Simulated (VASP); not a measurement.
ZrPbO3: single point with r2SCAN

The system is ZrPbO3.

```xyz
5
Lattice="4.1596 0.0000 0.0000 0.0000 4.1596 0.0000 0.0000 0.0000 4.1596" Properties=species:S:1:pos:R:3 pbc="T T T"
Zr    0.0000    0.0000    0.0000
Pb    2.0798    2.0798    2.0798
O     2.0798    0.0000    0.0000
O     0.0000    0.0000    2.0798
O     0.0000    2.0798    0.0000
```

The cell is a database's computed one.

```json
{
 "Program": "VASP 6.6.1",
 "Task": "single point",
 "Functional": "r2SCAN",
 "Potentials or basis": "VASP PAW PBE potentials, release 64 (Zr_sv, Pb_d, O)",
 "Cutoff": "520 eV",
 "k mesh": "6 × 6 × 6",
 "Occupations": "gaussian, width 0.02 eV",
 "Spin": "no spin polarisation",
 "Dipole correction": "no",
 "Further INCAR settings": "ALGO = Normal; EDIFF = 1e-06; NBANDS = 30"
}
```

* Pressure: 0.3 GPa
* Band gap on the k mesh: 2.84 eV, indirect (least direct gap 2.88 eV)

Levels at points of the mesh, in eV from the valence-band top:
```
           k point  band 18  band 19  band 20  band 21  band 22  band 23  band 24  band 25  band 26  band 27
(0.00, 0.00, 0.00)    -1.03    -1.03    -0.45    -0.45    -0.45     4.23     4.23     4.23     6.94     6.94
(0.50, 0.00, 0.00)    -1.57    -1.26    -0.49    -0.49    -0.04     2.84     4.28     5.57     5.57     7.10
(0.50, 0.50, 0.00)    -2.04    -2.04    -1.59    -0.84     0.00     4.82     4.89     4.89     6.41     6.41
(0.50, 0.50, 0.50)    -3.98    -3.54    -0.02    -0.02    -0.02     6.14     6.14     6.14     7.74     7.74
```

It took 76 s on 1 thread of Intel(R) Xeon(R) Platinum 8488C (Sapphire Rapids), with other jobs on the host, peak memory 0.2 GiB.

Caveat: the PAW data sets were made with another functional, which shifts forces and pressure a little; spin-orbit coupling is left out, which as a rule narrows the gap of such compounds by several tenths of an eV. r2SCAN opens gaps a little over a GGA but as a rule still falls short of measured ones.
